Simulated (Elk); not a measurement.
# Bonding profile in OsRu

```
Ru Os
1.0
     2.72701    0.00000    0.00000
    -1.36351    2.36166    0.00000
     0.00000    0.00000    4.30032
Ru Os
1 1
Direct
  0.00000 0.00000 0.00000
  0.33333 0.66667 0.50000
```

Atoms are numbered in the order listed.

The cell is the one relaxed in the Materials Project (mp-1220023), not relaxed further here; entries there can be hypothetical.

Spin–orbit coupling is left out, though it moves levels of the heavy atoms by tenths of an eV or more.

Computed with Elk 11.2.3 with local patches, DFT, PBE, all-electron APW+lo, Dirac cores, scalar-relativistic bands.

The runs use a Γ-centred 12×12×7 k mesh, Fermi–Dirac smearing of 0.0272 eV, R·Kmax = 8 on the mean sphere radius, lmax = 10, no spin polarisation; no run of a second program bears this one out, and levels, gaps and moments can depend on Elk's basis and start.

The line runs from the nucleus of Ru1 to its nearest neighbour, Os2 or a periodic image of it, 2.665 Å away.

Sphere radii: Ru 2.20, Os 2.37 bohr.

The ELF can kink where the line crosses a sphere's surface.

Rows next to the minimum are withheld:

| x (Å) | density (e/Å³) | ELF |
| --- | --- | --- |
| 0.090 | 905 | 0.38 |
| 0.226 | 123 | 0.74 |
| 0.361 | 16.1 | 0.19 |
| 0.497 | 8.61 | 0.68 |
| 0.632 | 4.5 | 0.73 |
| 0.768 | 2.13 | 0.56 |
| 0.903 | 1.08 | 0.36 |
| 1.716 | 0.982 | 0.34 |
| 1.852 | 1.84 | 0.45 |
| 1.987 | 3.96 | 0.59 |
| 2.123 | 8.88 | 0.53 |
| 2.258 | 23.6 | 0.33 |
| 2.394 | 133 | 0.67 |
| 2.529 | 585 | 0.29 |

**Question.** Where is the density lowest on the line, and how low?

**Answer.** 0.47 e/Å³, about 1.31 Å from Ru1, where the ELF is 0.36.

Timing: the Elk run behind this (2 atoms in its input) took 2.7 min (wall time) on one thread of Arm Neoverse N1. Command: `OMP_NUM_THREADS=1 elk`. The host was shared with other jobs, which can slow a run.
